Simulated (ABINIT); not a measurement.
# Ge (Fd-3m) in ABINIT: equation of state

Aim: energy against volume of Ge in PBE, for its equilibrium volume and stiffness.

Everything below comes from runs of ABINIT 10.8.3 (patched build). Logs are shortened: lines on timing, memory, paths and dates and some standing lists are left out, and cuts for length are marked. The log counts tension as positive stress, the text compression.

## (1) Starting point

Symmetry: Fd-3m, No. 227, cubic system. Conventional cell: a = 5.658 Å, b = 5.658 Å, c = 5.658 Å, α = 90.00°, β = 90.00°, γ = 90.00°. Around Ge (site symmetry -43m) lie 4 Ge at 2.45 Å.

## (2) Equation of state, PBE

run.abi reads:

```
# Datasets: one volume each
ndtset 7
getwfk -1
scalecart1 3*0.9795861087
scalecart2 3*0.9864848297
scalecart3 3*0.9932883884
scalecart4 3*1.0000000000
scalecart5 3*1.0066227096
scalecart6 3*1.0131594038
scalecart7 3*1.0196128224

# Pseudopotentials
pp_dirpath "./"
pseudos "Ge.GGA_PBE-JTH.xml"

# Structure
acell 3*1.0 Angstrom
rprim
     0.0000000000     2.8289100000     2.8289100000
     2.8289100000     0.0000000000     2.8289100000
     2.8289100000     2.8289100000     0.0000000000
ntypat 1
znucl 32
natom 2
typat 1 1
xred
     0.7500000000     0.7500000000     0.7500000000
     0.5000000000     0.5000000000     0.5000000000

# Plane-wave basis
ecut 22.0
pawecutdg 44.0
pawxcdev 0

# k points
kptopt 1
ngkpt 8 8 8
nshiftk 1
shiftk 0.0 0.0 0.0

# Exchange and correlation
ixc 11

# Bands and occupations
nband 18
occopt 3
tsmear 0.05 eV

# SCF cycle
nstep 100
tolvrs 1.0e-9

# Output
iomode 3
prtwf 1
prtden 0
prteig 0
prtebands 0
enunit 2
```

Potentials or basis: JTH PAW PBE v2.0.

Started as:

```
abinit run.abi > log 2>&1
```

run.abo:

```text
.Version 10.8.3 of ABINIT
 DATASET    1 : space group Fd -3 m (#227); Bravais cF (face-center cubic)
================================================================================
 Values of the parameters that define the memory need for DATASET  1.
     intxc =       0    ionmov =       0      iscf =      17    lmnmax =      18
     lnmax =       6     mgfft =      32  mpssoang =       3    mqgrid =    3001
     natom =       2  nloc_mem =       2    nspden =       1   nspinor =       1
    nsppol =       1      nsym =      48    n1xccc =       1    ntypat =       1
    occopt =       3   xclevel =       2
       mpw =        1427          nfft =       32768          nkpt =          29
 PAW method is used; the additional fine FFT grid is defined by:
   mgfftf=        48    nfftf =    110592
================================================================================
================================================================================
[... 71 lines left out ...]
 DATASET    7 : space group Fd -3 m (#227); Bravais cF (face-center cubic)
================================================================================
 Values of the parameters that define the memory need for DATASET  7.
     intxc =       0    ionmov =       0      iscf =      17    lmnmax =      18
     lnmax =       6     mgfft =      36  mpssoang =       3    mqgrid =    3001
     natom =       2  nloc_mem =       2    nspden =       1   nspinor =       1
    nsppol =       1      nsym =      48    n1xccc =       1    ntypat =       1
    occopt =       3   xclevel =       2
       mpw =        1612          nfft =       46656          nkpt =          29
 PAW method is used; the additional fine FFT grid is defined by:
   mgfftf=        48    nfftf =    110592
================================================================================
================================================================================

--------------------------------------------------------------------------------
------------- Echo of variables that govern the present computation ------------
--------------------------------------------------------------------------------
 -outvars: echo values of preprocessed input variables --------
            acell      1.8897261259E+00  1.8897261259E+00  1.8897261259E+00 Bohr
              amu      7.26100000E+01
             ecut      2.20000000E+01 Hartree
           enunit           2
           getwfk          -1
              ixc          11
           jdtset        1    2    3    4    5    6    7
         kptrlatt        8    0    0      0    8    0      0    0    8
          kptrlen1     5.92468958E+01
          kptrlen2     5.96641412E+01
          kptrlen3     6.00756311E+01
          kptrlen4     6.04815598E+01
          kptrlen5     6.08821116E+01
          kptrlen6     6.12774611E+01
          kptrlen7     6.16677739E+01
            natom           2
            nband          18
           ndtset           7
            ngfft1         32      32      32
            ngfft2         32      32      32
            ngfft3         32      32      32
            ngfft4         32      32      32
            ngfft5         36      36      36
            ngfft6         36      36      36
            ngfft7         36      36      36
          ngfftdg          48      48      48
             nkpt          29
            nstep         100
             nsym          48
           ntypat           1
           occopt           3
        pawecutdg      4.40000000E+01 Hartree
         pawxcdev           0
           prtden           0
        prtebands           0
           prteig           0
            rprim1     0.0000000000E+00  2.7711609388E+00  2.7711609388E+00
                       2.7711609388E+00  0.0000000000E+00  2.7711609388E+00
                       2.7711609388E+00  2.7711609388E+00  0.0000000000E+00
            rprim2     0.0000000000E+00  2.7906767996E+00  2.7906767996E+00
                       2.7906767996E+00  0.0000000000E+00  2.7906767996E+00
                       2.7906767996E+00  2.7906767996E+00  0.0000000000E+00
            rprim3     0.0000000000E+00  2.8099234548E+00  2.8099234548E+00
                       2.8099234548E+00  0.0000000000E+00  2.8099234548E+00
                       2.8099234548E+00  2.8099234548E+00  0.0000000000E+00
            rprim4     0.0000000000E+00  2.8289100000E+00  2.8289100000E+00
                       2.8289100000E+00  0.0000000000E+00  2.8289100000E+00
                       2.8289100000E+00  2.8289100000E+00  0.0000000000E+00
            rprim5     0.0000000000E+00  2.8476450494E+00  2.8476450494E+00
                       2.8476450494E+00  0.0000000000E+00  2.8476450494E+00
                       2.8476450494E+00  2.8476450494E+00  0.0000000000E+00
            rprim6     0.0000000000E+00  2.8661367690E+00  2.8661367690E+00
                       2.8661367690E+00  0.0000000000E+00  2.8661367690E+00
                       2.8661367690E+00  2.8661367690E+00  0.0000000000E+00
            rprim7     0.0000000000E+00  2.8843929094E+00  2.8843929094E+00
                       2.8843929094E+00  0.0000000000E+00  2.8843929094E+00
                       2.8843929094E+00  2.8843929094E+00  0.0000000000E+00
          spgroup         227
           tolvrs      1.00000000E-09
           tsmear      1.83746611E-03 Hartree
            typat      1  1
           useylm           1
           xangst1     4.1567414081E+00  4.1567414081E+00  4.1567414081E+00
                       2.7711609388E+00  2.7711609388E+00  2.7711609388E+00
           xangst2     4.1860151994E+00  4.1860151994E+00  4.1860151994E+00
                       2.7906767996E+00  2.7906767996E+00  2.7906767996E+00
           xangst3     4.2148851822E+00  4.2148851822E+00  4.2148851822E+00
                       2.8099234548E+00  2.8099234548E+00  2.8099234548E+00
           xangst4     4.2433650000E+00  4.2433650000E+00  4.2433650000E+00
                       2.8289100000E+00  2.8289100000E+00  2.8289100000E+00
           xangst5     4.2714675741E+00  4.2714675741E+00  4.2714675741E+00
                       2.8476450494E+00  2.8476450494E+00  2.8476450494E+00
           xangst6     4.2992051535E+00  4.2992051535E+00  4.2992051535E+00
                       2.8661367690E+00  2.8661367690E+00  2.8661367690E+00
           xangst7     4.3265893641E+00  4.3265893641E+00  4.3265893641E+00
                       2.8843929094E+00  2.8843929094E+00  2.8843929094E+00
            xcart1     7.8551028376E+00  7.8551028376E+00  7.8551028376E+00
                       5.2367352251E+00  5.2367352251E+00  5.2367352251E+00
            xcart2     7.9104222857E+00  7.9104222857E+00  7.9104222857E+00
                       5.2736148571E+00  5.2736148571E+00  5.2736148571E+00
            xcart3     7.9649786466E+00  7.9649786466E+00  7.9649786466E+00
                       5.3099857644E+00  5.3099857644E+00  5.3099857644E+00
            xcart4     8.0187977023E+00  8.0187977023E+00  8.0187977023E+00
                       5.3458651348E+00  5.3458651348E+00  5.3458651348E+00
            xcart5     8.0719038708E+00  8.0719038708E+00  8.0719038708E+00
                       5.3812692472E+00  5.3812692472E+00  5.3812692472E+00
            xcart6     8.1243202992E+00  8.1243202992E+00  8.1243202992E+00
                       5.4162135328E+00  5.4162135328E+00  5.4162135328E+00
            xcart7     8.1760689575E+00  8.1760689575E+00  8.1760689575E+00
                       5.4507126383E+00  5.4507126383E+00  5.4507126383E+00
             xred      7.5000000000E-01  7.5000000000E-01  7.5000000000E-01
                       5.0000000000E-01  5.0000000000E-01  5.0000000000E-01
            znucl       32.00000

================================================================================

 chkinp: Checking input parameters for consistency, jdtset=   1.

 chkinp: Checking input parameters for consistency, jdtset=   2.
[... 40 lines left out ...]
 getcut: wavevector=  0.0000  0.0000  0.0000  ngfft=  48  48  48
         ecut(hartree)=     44.000   => boxcut(ratio)=   2.17057

--- Pseudopotential description ------------------------------------------------
- pspini: atom type   1  psp file is ./Ge.GGA_PBE-JTH.xml
 Pseudopotential format is: paw10
 basis_size (lnmax)=  6 (lmn_size= 18), orbitals=   0   0   1   1   2   2
 Spheres core radius: rc_sph= 2.30476891
 Shapefunction is SIN type: shapef(r)=[sin(pi*r/rshp)/(pi*r/rshp)]**2
 Radius for shape functions =  1.99988291
 Compensation charge density is not taken into account in XC energy/potential

   1.13473484E+03                                ecore*ucvol(ha*bohr**3)
--------------------------------------------------------------------------------

================================================================================

--- !BeginCycle
iteration_state: {dtset: 1, }
solver: {iscf: 17, nstep: 100, nline: 4, wfoptalg: 10, }
tolerances: {tolvrs: 1.00E-09, }
...
[... 767 lines left out ...]
 getcut: wavevector=  0.0000  0.0000  0.0000  ngfft=  36  36  36
         ecut(hartree)=     22.000   => boxcut(ratio)=   2.24040

 getcut : COMMENT -
  Note that boxcut > 2.2 ; recall that boxcut=Gcut(box)/Gcut(sphere) = 2
  is sufficient for exact treatment of convolution.
  Such a large boxcut is a waste : you could raise ecut
  e.g. ecut=   27.606752 Hartrees makes boxcut=2

 Fine grid specifications (used for densities):

 getcut: wavevector=  0.0000  0.0000  0.0000  ngfft=  48  48  48
         ecut(hartree)=     44.000   => boxcut(ratio)=   2.11227
--------------------------------------------------------------------------------
[... 190 lines left out ...]
 getcut: wavevector=  0.0000  0.0000  0.0000  ngfft=  36  36  36
         ecut(hartree)=     22.000   => boxcut(ratio)=   2.22595

 getcut : COMMENT -
  Note that boxcut > 2.2 ; recall that boxcut=Gcut(box)/Gcut(sphere) = 2
  is sufficient for exact treatment of convolution.
  Such a large boxcut is a waste : you could raise ecut
  e.g. ecut=   27.251675 Hartrees makes boxcut=2

 Fine grid specifications (used for densities):

 getcut: wavevector=  0.0000  0.0000  0.0000  ngfft=  48  48  48
         ecut(hartree)=     44.000   => boxcut(ratio)=   2.09865
--------------------------------------------------------------------------------
[... 187 lines left out ...]
 getcut: wavevector=  0.0000  0.0000  0.0000  ngfft=  36  36  36
         ecut(hartree)=     22.000   => boxcut(ratio)=   2.21186

 getcut : COMMENT -
  Note that boxcut > 2.2 ; recall that boxcut=Gcut(box)/Gcut(sphere) = 2
  is sufficient for exact treatment of convolution.
  Such a large boxcut is a waste : you could raise ecut
  e.g. ecut=   26.907800 Hartrees makes boxcut=2

 Fine grid specifications (used for densities):

 getcut: wavevector=  0.0000  0.0000  0.0000  ngfft=  48  48  48
         ecut(hartree)=     44.000   => boxcut(ratio)=   2.08536
--------------------------------------------------------------------------------
[... 156 lines left out ...]
-Cartesian components of stress tensor (GPa)         [Pressure= -6.7264E-01 GPa]
- sigma(1 1)=  6.72637913E-01  sigma(3 2)=  0.00000000E+00
- sigma(2 2)=  6.72637913E-01  sigma(3 1)=  0.00000000E+00
- sigma(3 3)=  6.72637913E-01  sigma(2 1)=  0.00000000E+00

== END DATASET(S) ==============================================================
================================================================================

 -outvars: echo values of variables after computation  --------
            acell      1.8897261259E+00  1.8897261259E+00  1.8897261259E+00 Bohr
           etotal1    -1.9115409687E+02
           etotal2    -1.9115578407E+02
           etotal3    -1.9115708923E+02
           etotal4    -1.9115803533E+02
           etotal5    -1.9115867330E+02
           etotal6    -1.9115903269E+02
           etotal7    -1.9115913654E+02
            fcart1     8.0341242785E-31 -8.0341242785E-31 -8.0341242785E-31
                      -8.0341242785E-31  8.0341242785E-31  8.0341242785E-31
            fcart2     2.4931061729E-31  9.1850225028E-48 -1.4958637037E-31
                      -2.4931061729E-31 -9.1850225028E-48  1.4958637037E-31
            fcart3    -1.1884941922E-30 -1.1884941922E-30  1.9808236537E-30
                       1.1884941922E-30  1.1884941922E-30 -1.9808236537E-30
            fcart4    -2.9512937020E-31  2.9512937020E-31 -2.9512937020E-31
                       2.9512937020E-31 -2.9512937020E-31  2.9512937020E-31
            fcart5    -1.7102614281E-31  1.7102614281E-31 -2.4432306115E-32
                       1.7102614281E-31 -1.7102614281E-31  2.4432306115E-32
[... 38 lines left out ...]
                       0.0000000000E+00  0.0000000000E+00  0.0000000000E+00
           xangst1     4.1567414081E+00  4.1567414081E+00  4.1567414081E+00
                       2.7711609388E+00  2.7711609388E+00  2.7711609388E+00
           xangst2     4.1860151994E+00  4.1860151994E+00  4.1860151994E+00
                       2.7906767996E+00  2.7906767996E+00  2.7906767996E+00
           xangst3     4.2148851822E+00  4.2148851822E+00  4.2148851822E+00
                       2.8099234548E+00  2.8099234548E+00  2.8099234548E+00
           xangst4     4.2433650000E+00  4.2433650000E+00  4.2433650000E+00
                       2.8289100000E+00  2.8289100000E+00  2.8289100000E+00
           xangst5     4.2714675741E+00  4.2714675741E+00  4.2714675741E+00
                       2.8476450494E+00  2.8476450494E+00  2.8476450494E+00
           xangst6     4.2992051535E+00  4.2992051535E+00  4.2992051535E+00
                       2.8661367690E+00  2.8661367690E+00  2.8661367690E+00
           xangst7     4.3265893641E+00  4.3265893641E+00  4.3265893641E+00
                       2.8843929094E+00  2.8843929094E+00  2.8843929094E+00
             xred      7.5000000000E-01  7.5000000000E-01  7.5000000000E-01
                       5.0000000000E-01  5.0000000000E-01  5.0000000000E-01
 Calculation completed.
```

It took 2.8 min on 1 thread of Intel Xeon Platinum 8488C (Sapphire Rapids), shared host; peak memory 0.17 GiB.

Results:

```yaml
Equilibrium_volume: "23.97 Å³/atom (rough: see the caveat)"
Bulk_modulus: 58 GPa (rough)
```

Energy against volume, from the lowest point:
```csv
volume (Å³/atom),energy (meV/atom)
21.281,68.57
21.733,45.61
22.186,27.86
22.639,14.98
23.092,6.30
23.545,1.41
23.997,0.00
```

Caveat: pressures at fixed basis lie under the slope of the energies; the minimum lies near or beyond the end of the volumes run; the atomic spheres overlap.
